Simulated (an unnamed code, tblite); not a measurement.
## A script for KHO (GFN1-xTB)

These are simulated results from tblite 0.8.0, not measurements. The cell began as a database structure and was relaxed with r2SCAN in plane waves (unnamed code). It may be hypothetical. All runs are without spin polarisation.

The symmetry is P2_1 (No. 4, monoclinic); a = 3.922 Å, b = 3.965 Å, c = 5.591 Å, β = 110.4° in the conventional setting, 13.58 Å³ an atom. Around K lie 5 O at 2.67–2.87 Å and 4 H at 2.67–2.73 Å; around H lie 1 O at 0.97 Å and 4 K at 2.67–2.73 Å; around O lie 1 H at 0.97 Å and 5 K at 2.67–2.87 Å.

tblite solves periodic systems at the zone centre alone, so the script builds a cluster of 3×3×2 conventional cells (108 atoms), which folds in a coarse mesh of k points.

The script, run.py:

```python
import json
from ase import Atoms
from ase.build import make_supercell
from ase.units import Bohr, GPa, Hartree
from tblite.interface import Calculator

atoms = Atoms(['K', 'K', 'H', 'H', 'O', 'O'],
              cell=[[3.92196979, 0.0, -0.02366164], [0.0, 3.96549249, 0.0], [-1.92009922, 0.0, 5.25112351]],
              scaled_positions=[[0.140340956, 0.238639601, 0.279583219], [0.859659044, 0.738639601, 0.720416781], [0.465664458, 0.102719745, 0.931908747], [0.534335542, 0.602719745, 0.068091253], [0.393225434, 0.259218654, 0.788959934], [0.606774566, 0.759218654, 0.211040066]],
              pbc=True)
cluster = make_supercell(atoms, [[3, 0, 0], [0, 3, 0], [0, 0, 2]])
calc = Calculator('GFN1-xTB', cluster.numbers, cluster.positions / Bohr, lattice=cluster.cell[:] / Bohr, periodic=cluster.pbc)
calc.set('temperature', 0.02 / Hartree)
calc.set('max-iter', 150)
res = calc.singlepoint()
levels = res.get('orbital-energies') * Hartree
nv = round(res.get('orbital-occupations').sum() / 2)
cells = len(cluster) // len(atoms)
out = {'energy_per_cell': res.get('energy') * Hartree / cells, 'homo': levels[nv - 1], 'lumo': levels[nv],
       'stress': (-res.get('virial') * Hartree / cluster.get_volume() / GPa).tolist(), 'charges': res.get('charges')[:len(atoms)].tolist(), 'electrons': 2 * nv / cells}
json.dump(out, open('results.json', 'w'))
for key, value in out.items():
    print(key, value)
```

Command: `python run.py`.

The log:

```
------------------------------------------------------------
  cycle        total energy    energy error   density error
------------------------------------------------------------
      1     -192.8980714045  -1.9342069E+02   8.0487904E-01
      2      629.6420618860   8.2254013E+02   1.1360795E+00
      3     -61.01691516551  -6.9065898E+02   5.3297605E-01
      4     -101.5359390001  -4.0519024E+01   4.0862552E-01
      5     -150.6668761403  -4.9130937E+01   2.7502211E-01
      6     -203.7065495897  -5.3039673E+01   5.6307776E-02
      7     -198.9877849456   4.7187646E+00   8.6393326E-02
      8     -204.3424245868  -5.3546396E+00   3.6163699E-02
      9     -187.6959240342   1.6646501E+01   1.4096515E-01
     10     -203.5786635125  -1.5882739E+01   3.6042638E-02
     11     -197.8553452820   5.7233182E+00   8.7997145E-02
     12     -203.1982137872  -5.3428685E+00   3.7636458E-02
     13     -203.5029894052  -3.0477562E-01   3.1743715E-02
     14     -204.3316019617  -8.2861256E-01   4.0729028E-03
     15     -204.3435735249  -1.1971563E-02   6.8626616E-04
     16     -204.3431403964   4.3312844E-04   9.5517416E-04
     17     -204.3437670178  -6.2662138E-04   2.4587996E-04
     18     -204.3437999879  -3.2970115E-05   6.3687167E-05
     19     -204.3438029558  -2.9678337E-06   1.2155467E-05
     20     -204.3438029791  -2.3300714E-08   1.0710036E-05
------------------------------------------------------------

energy_per_cell -308.91545025282625
homo 19.71011778482891
lumo 22.221136545051454
stress [[-5.754701492305486, -6.216872326320908e-05, -0.09450587528986948], [-6.216872326319018e-05, -3.3214881395864975, -0.000584604903760508], [-0.09450587528986917, -0.0005846049037609176, -1.1976054231239963]]
charges [0.6271597655457226, 0.6324221032511299, 0.3009170580932121, 0.3008895804070318, -0.931497434162468, -0.931662572999358]
electrons 16.0
```

The cycle table is in hartree for the whole cluster, and the lines after it are in eV (the energy for one cell). The printed stress is in GPa and positive in compression, and the pressure is its mean diagonal.

GFN1-xTB gives a gap of 2.51 eV. On the same cell, plane-wave PBE (unnamed code, 8×6×6 k points and the special points) gives a gap of 3.96 eV and r2SCAN a gap of 4.56 eV; on shared hosts these took about 19 and 41 core-seconds on the 6-atom cell. Semilocal gaps usually lie below measured ones. xTB was fitted to molecules, so gaps, charges and pressures of solids can be far off, and the gap also depends on the size of the cluster.

The same script was run on cells scaled at fixed shape and fractional coordinates:

| volume (Å³/atom) | energy (meV/atom) | pressure (GPa, positive in compression) | gap (eV) |
| --- | --- | --- | --- |
| 11.95 | -3.1 | 3.54 | 3.17 |
| 12.77 | -10.9 | -0.67 | 2.82 |
| 13.58 | 0.0 | -3.42 | 2.51 |
| 14.40 | 21.3 | -5.25 | 2.25 |
| 15.21 | 51.2 | -6.43 | 2.01 |

A Birch-Murnaghan fit puts the minimum at 12.65 Å³/atom, 6.9 % below the given cell, with a bulk modulus of 57 GPa at fixed shape.

xTB was fitted mostly to molecules, and a small cluster samples few k points, so gaps, pressures and kinks along a curve can be far from a solid's.
